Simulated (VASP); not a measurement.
# RbCl (Pm-3m) in VASP: further runs, part 2 of 2

VASP 6.6.1.

### 3 Relaxation of cell and atoms, PBE

This run uses another cell than the first one, of 30.49 Å³/atom, 0.954 times its volume.

INCAR reads:

```
ALGO = Fast
EDIFF = 1E-7
EDIFFG = -0.005
ENCUT = 600
GGA = PE
IBRION = 2
ISIF = 3
ISMEAR = 0
LASPH = True
LCHARG = False
LREAL = False
LWAVE = False
NELM = 60
NSW = 100
PREC = Accurate
SIGMA = 0.02
```

KPOINTS reads:

```
k-points
0
Gamma
  6 6 6
```

POSCAR reads:

```
RbCl
1.0
    3.9359705100      0.0000000000      0.0000000000
    0.0000000000      3.9359705100      0.0000000000
    0.0000000000      0.0000000000      3.9359705100
Rb Cl
1 1
Direct
    0.0000000000      0.0000000000      0.0000000000
    0.5000000000      0.5000000000      0.5000000000
```

Potentials or basis: VASP PAW PBE potentials, release 64 (Rb_sv, Cl).

Started as:

```bash
> cat potpaw_PBE.64/Rb_sv/POTCAR potpaw_PBE.64/Cl/POTCAR > POTCAR
> mpirun -np 1 vasp_std > vasp.out
```

OUTCAR:

```text
EDIFF = 1E-7
   EDIFFG = -0.005
   ENCUT = 600
   GGA = PE
   IBRION = 2
   ISIF = 3
   ISMEAR = 0
   LASPH = True
   LREAL = False
   NELM = 60
   NSW = 100
   PREC = Accurate

 ion  position               nearest neighbor table
   1  0.000  0.000  0.000-   2 3.41   2 3.41   2 3.41   2 3.41   2 3.41   2 3.41   2 3.41   2 3.41

   2  0.500  0.500  0.500-   1 3.41   1 3.41   1 3.41   1 3.41   1 3.41   1 3.41   1 3.41   1 3.41

  LATTYP: Found a simple cubic cell.
 ALAT       =     3.9359705100

  Lattice vectors:

 A1 = (   3.9359705100,   0.0000000000,   0.0000000000)
 A2 = (   0.0000000000,   3.9359705100,   0.0000000000)
 A3 = (   0.0000000000,   0.0000000000,   3.9359705100)

Analysis of symmetry for initial positions (statically):
=====================================================================
 Subroutine PRICEL returns:
 Original cell was already a primitive cell.

 Routine SETGRP: Setting up the symmetry group for a
 simple cubic supercell.

 Subroutine GETGRP returns: Found 48 space group operations
 (whereof 48 operations were pure point group operations)
 out of a pool of 48 trial point group operations.

The static configuration has the point symmetry O_h .

Analysis of symmetry for dynamics (positions and initial velocities):
[... 152 lines left out ...]
  ---------------------------------------------------
  ext. energy  EPLUGINS =         0.00000000
  ---------------------------------------------------
  free energy    TOTEN  =        -6.54412836 eV

  energy without entropy =       -6.54412836  energy(sigma->0) =       -6.54412836

------------------------ aborting loop because EDIFF is reached ----------------------------------------

  FORCE on cell =-STRESS in cart. coord.  units (eV):
  Direction    XX          YY          ZZ          XY          YZ          ZX
  --------------------------------------------------------------------------------------
  -------------------------------------------------------------------------------------
  Total        0.3694277      0.3694277      0.3694277      0.0000000     -0.0000000     -0.0000000
  in kB        9.7069896      9.7069896      9.7069896      0.0000000     -0.0000000     -0.0000000
  external PRESSURE =       9.7069896 kB  Pullay stress =       0.0000000 kB
[... 59 lines left out ...]
--------------------------------------- Ionic step        3  -------------------------------------------

 number of electron      15.9999999 magnetization

 Free energy of the ion-electron system (eV)
  ---------------------------------------------------
  ext. energy  EPLUGINS =         0.00000000
  ---------------------------------------------------
  free energy    TOTEN  =        -6.55342548 eV

  energy without entropy =       -6.55342548  energy(sigma->0) =       -6.55342548

 E-fermi :  -0.8556     XC(G=0):  -7.9289

 val. band max:       -0.9854099199   @ k =   0.5000   0.5000   0.0000
 cond. band min:       3.7567436198   @ k =   0.0000   0.0000   0.0000
 fundamental gap:      4.7421535397
 Fermi energy:        -0.8556393158

 k-point     1 :       0.0000    0.0000    0.0000
  band No.  band energies     occupation
      1     -25.6345      2.00000
      2     -13.3020      2.00000
      3      -9.5683      2.00000
      4      -9.5683      2.00000
      5      -9.5683      2.00000
      6      -1.0827      2.00000
      7      -1.0827      2.00000
      8      -1.0827      2.00000
      9       3.7567      0.00000
     10       5.2883      0.00000
     11       5.2883      0.00000
     12       9.8187      0.00000
[... 312 lines left out ...]
  FREE ENERGIE OF THE ION-ELECTRON SYSTEM (eV)
  ---------------------------------------------------
  free  energy   TOTEN  =        -6.5534254791 eV

  energy  without entropy=       -6.5534254791  energy(sigma->0) =       -6.55342548

 reached required accuracy - stopping structural energy minimisation
```

CONTCAR:

```text
RbCl
   1.00000000000000
     4.0056473782087494   -0.0000000000000000   -0.0000000000000000
     0.0000000000000000    4.0056473782087494   -0.0000000000000000
     0.0000000000000000   -0.0000000000000000    4.0056473782087494
  Rb              Cl
     1     1
Direct
     0.0000000000000000    0.0000000000000000    0.0000000000000000
     0.5000000000000000    0.5000000000000000    0.5000000000000000

  0.00000000E+00  0.00000000E+00  0.00000000E+00
  0.00000000E+00  0.00000000E+00  0.00000000E+00
```

Wall time 35 s (1 thread of Intel Xeon 6975P-C (Granite Rapids), shared host); peak memory 0.19 GiB.

What came out:

```
Free energy                            : -6.5534 eV
Relaxed volume                         : 32.14 Å³/atom
Relaxed cell                           : a = 4.006 Å, b = 4.006 Å, c = 4.006 Å, α = 90.00°, β = 90.00°, γ = 90.00°
Space group after relaxing (to 0.05 Å) : Pm-3m (No. 221)
Energy gained by relaxing              : 4.6 meV/atom
Ionic steps                            : 3
Pressure after relaxing                : 0.0 GPa
Band gap on the k mesh                 : 4.74 eV, indirect (least direct gap 4.84 eV)
```

The path:
| step | energy change (eV) | largest force (eV/Å) | pressure (GPa) | volume (Å³) |
| --- | --- | --- | --- | --- |
| 1 | 0.0000 | 0.0000 | 0.97 | 60.98 |
| 2 | -0.0072 | 0.0000 | 0.44 | 62.62 |
| 3 | -0.0093 | 0.0000 | -0.02 | 64.27 |

Final structure:
```
CELL_PARAMETERS angstrom
4.00565 0.00000 0.00000
0.00000 4.00565 0.00000
0.00000 0.00000 4.00565
ATOMIC_POSITIONS crystal
Rb 0.00000 0.00000 0.00000
Cl 0.50000 0.50000 0.50000
```

Levels at points of the mesh, in eV from the valence-band top:
| k point | band 6 | band 7 | band 8 | band 9 | band 10 | band 11 |
| --- | --- | --- | --- | --- | --- | --- |
| (0.00, 0.00, 0.00) | -0.10 | -0.10 | -0.10 | 4.74 | 6.27 | 6.27 |
| (0.50, 0.00, 0.00) | -1.40 | -0.18 | -0.18 | 7.53 | 7.83 | 8.04 |
| (0.50, 0.50, 0.00) | -0.80 | -0.80 | 0.00 | 6.15 | 6.87 | 8.80 |
| (0.50, 0.50, 0.50) | -1.10 | -1.10 | -1.10 | 9.45 | 9.45 | 9.46 |

### 4 Single point, PBE

This run uses another cell than the first one, of 34.65 Å³/atom, 1.084 times its volume.

INCAR reads:

```
ALGO     = Fast           # electronic algorithm
EDIFF    = 1E-7           # SCF threshold, eV
ENCUT    = 520            # plane-wave cutoff, eV
GGA      = PE             # functional
ISIF     = 2              # what is computed and relaxed
ISMEAR   = 0              # smearing method
LASPH    = T              # aspherical terms in the spheres
LCHARG   = T              # write CHGCAR
LELF     = T              # ELF
LREAL    = F              # projectors in reciprocal space
LVHAR    = T            
LWAVE    = F              # write WAVECAR
NBANDS   = 15             # bands
NELM     = 80             # most SCF steps
PREC     = Accurate       # precision mode
SIGMA    = 0.02           # smearing width, eV
```

KPOINTS is that of step 3.

POSCAR reads:

```
RbCl
1.0
    4.1784109321      0.0000000000      0.0000000000
    0.0000000000      4.1784109321      0.0000000000
    0.0000000000      0.0000000000      3.9693657478
Rb Cl
1 1
Direct
    0.0000000000      0.0000000000      0.0000000000
    0.5000000000      0.5000000000      0.5000000000
```

Potentials or basis: VASP PAW PBE potentials, release 64 (Rb_sv, Cl).

Started as:

```bash
> cat potpaw_PBE.64/Rb_sv/POTCAR potpaw_PBE.64/Cl/POTCAR > POTCAR
> mpirun -np 1 vasp_std > vasp.out
```

OUTCAR:

```text
EDIFF = 1E-7
   ENCUT = 520
   GGA = PE
   ISIF = 2
   ISMEAR = 0
   LASPH = T
   LREAL = F
   NELM = 80
   PREC = Accurate

 ion  position               nearest neighbor table
   1  0.000  0.000  0.000-   2 3.56   2 3.56   2 3.56   2 3.56   2 3.56   2 3.56   2 3.56   2 3.56

   2  0.500  0.500  0.500-   1 3.56   1 3.56   1 3.56   1 3.56   1 3.56   1 3.56   1 3.56   1 3.56

  LATTYP: Found a simple tetragonal cell.
 ALAT       =     4.1784109321
 C/A-ratio  =     0.9499701710

  Lattice vectors:

 A1 = (   4.1784109321,   0.0000000000,   0.0000000000)
 A2 = (   0.0000000000,   4.1784109321,   0.0000000000)
 A3 = (   0.0000000000,   0.0000000000,   3.9693657478)

Analysis of symmetry for initial positions (statically):
=====================================================================
 Subroutine PRICEL returns:
 Original cell was already a primitive cell.

 Routine SETGRP: Setting up the symmetry group for a
 simple tetragonal supercell.

 Subroutine GETGRP returns: Found 16 space group operations
 (whereof 16 operations were pure point group operations)
[... 179 lines left out ...]
      4     -10.0817      2.00000
      5     -10.0407      2.00000
      6      -1.4536      2.00000
      7      -1.4536      2.00000
      8      -1.2499      2.00000
      9       3.1336      0.00000
     10       4.9135      0.00000
     11       5.0874      0.00000
     12       8.9670      0.00000
     13       9.3830      0.00000
     14       9.3830      0.00000
[... 401 lines left out ...]
      2     -13.4006      2.00000
      3     -10.3466      2.00000
      4     -10.2896      2.00000
      5     -10.0085      2.00000
      6      -2.1308      2.00000
      7      -1.9019      2.00000
      8      -1.3911      2.00000
      9       5.1404      0.00000
     10       5.5894      0.00000
     11       7.4957      0.00000
     12       7.6479      0.00000
     13       8.0507      0.00000
     14       9.1723      0.00000
     15      10.6154      0.00000

 [... further k-points ...]

------------------------ aborting loop because EDIFF is reached ----------------------------------------

  FORCE on cell =-STRESS in cart. coord.  units (eV):
  Direction    XX          YY          ZZ          XY          YZ          ZX
  --------------------------------------------------------------------------------------
  -------------------------------------------------------------------------------------
  Total       -0.6964010     -0.6964010      0.0083673      0.0000000      0.0000000     -0.0000000
  in kB      -16.1000262    -16.1000262      0.1934424      0.0000000      0.0000000     -0.0000000
  external PRESSURE =     -10.6688700 kB  Pullay stress =       0.0000000 kB

 VOLUME and BASIS-vectors are now :
 -----------------------------------------------------------------------------
  energy-cutoff  :      520.00
  volume of cell :       69.30
      direct lattice vectors                 reciprocal lattice vectors
     4.178410932  0.000000000  0.000000000     0.239325432  0.000000000  0.000000000
     0.000000000  4.178410932  0.000000000     0.000000000  0.239325432  0.000000000
     0.000000000  0.000000000  3.969365748     0.000000000  0.000000000  0.251929417

 POSITION                                       TOTAL-FORCE (eV/Angst)
 -----------------------------------------------------------------------------------
      0.00000      0.00000      0.00000         0.000000      0.000000      0.000000
      2.08921      2.08921      1.98468         0.000000      0.000000      0.000000
 -----------------------------------------------------------------------------------
    total drift:                                0.000000      0.000000     -0.000000

  FREE ENERGIE OF THE ION-ELECTRON SYSTEM (eV)
  ---------------------------------------------------
  free  energy   TOTEN  =        -6.5236467058 eV

  energy  without entropy=       -6.5236467058  energy(sigma->0) =       -6.52364671
```

OSZICAR:

```text
N       E                     dE             d eps       ncg     rms          rms(c)
DAV:   1     0.783735909434E+02    0.78374E+02   -0.68895E+03  1208   0.929E+02
DAV:   2    -0.178918247931E+01   -0.80163E+02   -0.74761E+02  1762   0.169E+02
DAV:   3    -0.681125568776E+01   -0.50221E+01   -0.50014E+01  1607   0.429E+01
DAV:   4    -0.693665454670E+01   -0.12540E+00   -0.12538E+00  1790   0.655E+00
DAV:   5    -0.693746051547E+01   -0.80597E-03   -0.80596E-03  1635   0.531E-01    0.263E+00
RMM:   6    -0.656842011404E+01    0.36904E+00   -0.38457E-01  1412   0.251E+00    0.187E+00
RMM:   7    -0.652338534894E+01    0.45035E-01   -0.16792E-01  1580   0.170E+00    0.136E+00
RMM:   8    -0.652644789378E+01   -0.30625E-02   -0.31019E-02  1378   0.103E+00    0.537E-01
RMM:   9    -0.652389797161E+01    0.25499E-02   -0.29572E-03  1712   0.318E-01    0.336E-01
RMM:  10    -0.652424684292E+01   -0.34887E-03   -0.83390E-03  1594   0.387E-01    0.246E-01
RMM:  11    -0.652367489076E+01    0.57195E-03   -0.83031E-04  1633   0.141E-01    0.923E-02
RMM:  12    -0.652364148060E+01    0.33410E-04   -0.21835E-04  1724   0.781E-02    0.195E-02
RMM:  13    -0.652364518871E+01   -0.37081E-05   -0.40329E-05  1794   0.334E-02    0.116E-02
RMM:  14    -0.652364530617E+01   -0.11747E-06   -0.15970E-05  1907   0.188E-02    0.107E-03
RMM:  15    -0.652364606073E+01   -0.75456E-06   -0.54076E-06  1815   0.101E-02    0.885E-04
RMM:  16    -0.652364640266E+01   -0.34193E-06   -0.24191E-06  1674   0.642E-03    0.128E-03
RMM:  17    -0.652364663343E+01   -0.23077E-06   -0.11459E-06  1496   0.428E-03    0.300E-04
RMM:  18    -0.652364670578E+01   -0.72347E-07   -0.56471E-07  1206   0.273E-03
   1 F= -.65236467E+01 E0= -.65236467E+01  d E =-.348254E-30
```

Wall time 31 s (1 thread of Intel Xeon 6975P-C (Granite Rapids), shared host); peak memory 0.19 GiB.

Results:

* Free energy: -6.5236 eV
* Pressure: -1.1 GPa
* Band gap on the k mesh: 4.30 eV, indirect (least direct gap 4.38 eV)

Stress tensor (GPa, compression positive):
```
-1.61  0.00  0.00
 0.00 -1.61  0.00
 0.00  0.00  0.02
```

Levels at points of the mesh, in eV from the valence-band top:
```csv
k point,band 5,band 6,band 7,band 8,band 9,band 10,band 11,band 12
"(0.00, 0.00, 0.00)",-8.87,-0.29,-0.29,-0.08,4.30,6.08,6.25,10.13
"(0.50, 0.00, 0.00)",-8.84,-1.38,-0.37,-0.13,7.03,7.38,7.47,9.71
"(0.50, 0.50, 0.00)",-8.82,-0.87,-0.87,0.00,5.79,6.86,8.88,8.88
"(0.00, 0.00, 0.50)",-8.86,-1.38,-0.32,-0.32,7.41,7.49,7.55,9.58
"(0.50, 0.00, 0.50)",-8.83,-0.91,-0.83,-0.18,5.98,6.50,8.29,8.50
"(0.50, 0.50, 0.50)",-9.09,-1.12,-1.06,-1.06,8.82,8.82,8.93,8.93
```

### 5 Single point, PBE (biaxial strain in the a-b plane, c and atoms relaxed: +3.0 %)

INCAR reads:

```
PREC = Accurate
ENCUT = 520
EDIFF = 1E-7
ISMEAR = 0
SIGMA = 0.02
LREAL = False
LASPH = True
NELM = 100
ALGO = Fast
ISIF = 2
LWAVE = False
LCHARG = False
GGA = PE
NBANDS = 15
```

KPOINTS reads:

```
regular mesh
0
Gamma
  6 6 6
```

POSCAR reads:

```
RbCl
1.0
    4.1184337416      0.0000000000      0.0000000000
    0.0000000000      4.1184337416      0.0000000000
    0.0000000000      0.0000000000      3.9774983138
Rb Cl
1 1
Direct
    0.0000000000      0.0000000000      0.0000000000
    0.5000000000      0.5000000000      0.5000000000
```

Started as:

```bash
> cat potpaw_PBE.64/Rb_sv/POTCAR potpaw_PBE.64/Cl/POTCAR > POTCAR
> mpirun -np 1 vasp_std > vasp.out
```

Wall time 30 s (1 thread of Intel Xeon 6975P-C (Granite Rapids), shared host); peak memory 0.18 GiB.

The run converged. Its results:

- Free energy: -6.5403 eV
- Pressure: -0.7 GPa
- Band gap on the k mesh: 4.45 eV, indirect (least direct gap 4.54 eV)

Stress tensor (GPa, compression positive):
```
-1.13  0.00  0.00
 0.00 -1.13  0.00
 0.00  0.00  0.01
```

Levels at points of the mesh, in eV from the valence-band top:
```
           k point  band 6  band 7  band 8  band 9  band 10  band 11
(0.00, 0.00, 0.00)   -0.23   -0.23   -0.09    4.45     6.14     6.26
(0.50, 0.00, 0.00)   -1.39   -0.31   -0.14    7.25     7.49     7.67
(0.50, 0.50, 0.00)   -0.84   -0.84    0.00    5.92     6.88     8.86
(0.00, 0.00, 0.50)   -1.39   -0.28   -0.28    7.45     7.62     7.72
(0.50, 0.00, 0.50)   -0.88   -0.82   -0.12    6.04     6.62     8.46
(0.50, 0.50, 0.50)   -1.12   -1.08   -1.08    9.05     9.05     9.11
```

### 6 Summary

| task | cell | cutoff (eV) | gap on the mesh (eV) | pressure (GPa) |
| --- | --- | --- | --- | --- |
| single point | Pm-3m, 31.96 Å³/atom | 520 | 4.76 | 0.0 |
| relaxation of cell and atoms | relaxed | 600 | 4.74 | 0.0 |
| single point | P4/mmm, 34.65 Å³/atom | 520 | 4.30 | -1.1 |
| single point | biaxial strain in the a-b plane, c and atoms relaxed: +3.0 % | 520 | 4.45 | -0.7 |

Alike in all rows: level PBE; potentials or basis VASP PAW PBE potentials, release 64 (Rb_sv, Cl); no spin polarisation; k mesh 6 × 6 × 6; smearing gaussian 0.02 eV.

Total energies depend on the potentials used, so only differences within one code and one set of settings carry meaning.
